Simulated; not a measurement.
## Electric field gradients in K3NbHOF7

The cell is a Materials Project structure (computed, not necessarily an observed phase), atoms as given.

```cif
data_K3NbHOF7
_symmetry_space_group_name_H-M 'C2/c'
_symmetry_Int_Tables_number 15
_cell_length_a 8.8832
_cell_length_b 14.3666
_cell_length_c 7.0035
_cell_angle_alpha 90.000
_cell_angle_beta 93.646
_cell_angle_gamma 90.000
loop_
_atom_site_label
_atom_site_type_symbol
_atom_site_symmetry_multiplicity
_atom_site_Wyckoff_symbol
_atom_site_fract_x
_atom_site_fract_y
_atom_site_fract_z
K1 K 4 e 0.5000 0.8406 0.7500
K3 K 8 f 0.7706 0.9035 0.2856
Nb Nb 4 e 0.5000 0.3343 0.7500
H H 4 b 0.5000 0.0000 0.5000
O O 4 e 0.5000 0.4588 0.7500
F13 F 4 e 0.5000 0.1869 0.7500
F15 F 8 f 0.7835 0.8179 0.6645
F19 F 8 f 0.4523 0.3183 0.0243
F23 F 8 f 0.6201 0.9741 0.9788
```

One atom of each set is listed; the run and its k-mesh use a cell of 26 atoms with edges of 8.45, 8.45, 7.00 Å.

Computed with an electronic-structure code: DFT, r2SCAN, plane waves and PAW, scalar-relativistic, 500 eV cutoff, Γ-centred 3×3×3 k-points, Fermi–Dirac smearing 0.02 eV.

Conventions: |V_zz| ≥ |V_yy| ≥ |V_xx|, η = (V_xx − V_yy)/V_zz, C_Q = eQV_zz/h. ν_Q = 3|C_Q|/[2I(2I − 1)].

K-39: I = 3/2, Q = 60.30 mb; ⁹³Nb: I = 9/2, Q = -320.0 mb; H-2: I = 1, Q = 2.858 mb; O-17: I = 5/2, Q = -25.58 mb. Q values from Pyykkö, Mol. Phys. 116, 1328 (2018).

Problem. Which values are expected at the nuclei?

Solution. 

| site | atoms | first shell | C_Q (MHz) | η | ν_Q (MHz) |
| --- | --- | --- | --- | --- | --- |
| K1 | 2 | 6 F at 2.65–2.79 Å | 1.50 | 0.81 | 0.750 |
| K3 | 4 | 7 F at 2.63–3.24 Å, 1 O at 2.86 Å | -1.29 | 0.16 | 0.645 |
| Nb | 2 | 1 O at 1.79 Å, 5 F at 1.99–2.12 Å | 114 | 0.20 | 4.75 |
| H | 2 | 2 F at 1.15 Å, angle 180° | 0.043 | 0.19 | 0.064 |
| O | 2 | 1 Nb at 1.79 Å; also 2 K at 2.86 Å | 2.97 | 0.05 | 0.446 |

At Nb V_zz points along its shortest bond, to O (within 1°). At H V_zz points along the line of its two bonds (within 2°). At O V_zz points along its bond to Nb (within 1°).

F has no stable isotope with a ground-state quadrupole moment in the table, so these sites are left out.

The largest force is 1.8 eV/Å, so the atoms aren't at the calculated equilibrium and relaxing them would move these values. Without spin–orbit coupling (the program notes it for Nb) the gradients can shift by some per cent, and by up to a factor of two, as the program warns.

Timing: a run of the calculation behind this (26 atoms in its input) took 60 s of wall time on one thread of Intel Xeon 6975P-C (Granite Rapids), with a peak memory of 1.9 GiB. Command: `dft run input.yaml --threads 1 --pin off --max-ram 2560MiB --backend cpu --events-out ev --progress --plain --runs-dir out`. The host was shared, so the time is rough. The program was a development build.
